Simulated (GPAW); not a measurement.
Wanted: an ASE script for a GPAW 26.7.0 run.

```
Task                : equation of state
Functional          : LDA
Potentials or basis : the program's PAW data sets (release 1.2.1) made for this functional
Cutoff              : 800 eV
Basis               : pw
k mesh              : 7 × 7 × 4
Occupations         : fermi-dirac, width 0.05 eV
Spin                : collinear spin, ferromagnetic start
Starting moments    : [1.0, 0.0, 0.0, 0.0, 0.0] μB
Ranks               : 4
Maxiter             : 150
Eos scales          : [0.94, 0.96, 0.98, 1.0, 1.02, 1.04, 1.06]
```

NiH2O2:

```xyz
5
Lattice="3.1268 0.0000 0.0000 -1.5634 2.7079 0.0000 0.0000 0.0000 4.6060" Properties=species:S:1:pos:R:3 pbc="T T T"
Ni    0.0000    0.0000    0.0000
O     1.5634    0.9026    3.6143
O     0.0000    1.8053    0.9917
H     1.5634    0.9026    2.5163
H     0.0000    1.8053    2.0897
```

The input as run:

run.py

```python
from ase import Atoms
from ase.eos import EquationOfState
from ase.io import Trajectory
from ase.units import GPa
from ase.parallel import parprint
from gpaw import GPAW, PW

atoms = Atoms(['Ni', 'O', 'O', 'H', 'H'],
              cell=[[3.1268, 0.0, 0.0],
                    [-1.5634, 2.7078882326, 0.0],
                    [0.0, 0.0, 4.606]],
              scaled_positions=[[0.0, 0.0, 0.0],
                                [0.6666666667, 0.3333333333, 0.7847],
                                [0.3333333333, 0.6666666667, 0.2153],
                                [0.6666666667, 0.3333333333, 0.5463],
                                [0.3333333333, 0.6666666667, 0.4537]],
              pbc=True)
atoms.set_initial_magnetic_moments([1.0, 0.0, 0.0, 0.0, 0.0])

traj = Trajectory('eos.traj', 'w')
volumes, energies = [], []
for x in [0.94, 0.96, 0.98, 1.0, 1.02, 1.04, 1.06]:
    a = atoms.copy()
    a.set_cell(atoms.cell * x**(1 / 3), scale_atoms=True)
    calc = GPAW(mode=PW(800),
                xc='LDA',
                kpts={'size': (7, 7, 4), 'gamma': True},
                occupations={'name': 'fermi-dirac', 'width': 0.05},
                nbands=30,
                convergence={'density': 1e-05, 'energy': 1e-05},
                maxiter=150,
                txt=f'eos-{x:.2f}.txt')
    a.calc = calc
    energies.append(a.get_potential_energy(force_consistent=True))
    volumes.append(a.get_volume())
    p = -a.get_stress()[:3].mean() / GPa
    calc.write(f'eos-{x:.2f}.gpw')
    traj.write(a)
    parprint(f'{x:.2f} {volumes[-1]:10.4f} A^3 {energies[-1]:14.6f} eV {p:9.3f} GPa', flush=True)

v0, e0, B = EquationOfState(volumes, energies, eos='birchmurnaghan').fit()
parprint(f'V0 = {v0:.4f} A^3, E0 = {e0:.6f} eV, B0 = {B / GPa:.2f} GPa')
```

Potentials or basis: the program's PAW data sets (release 1.2.1) made for this functional, pw.

Launch:

```console
$ OMP_NUM_THREADS=1 mpirun -n 4 gpaw python run.py
```

It gave:

```
Equilibrium volume                        : 7.01 Å³/atom (rough: see the caveat)
Bulk modulus at fixed shape and positions : 194 GPa (rough)
```

Caveat: the minimum lies near or beyond the end of the volumes run; the stock nickel data set gives pressures a few GPa off other programs; the cell was scaled at fixed shape and fractional positions, which overstates the stiffness of a crystal with free parameters, most of all of layers and chains.

It took 120 s on 4 MPI ranks on Arm Neoverse V2 (shared host), peak memory 0.33 GiB a rank.
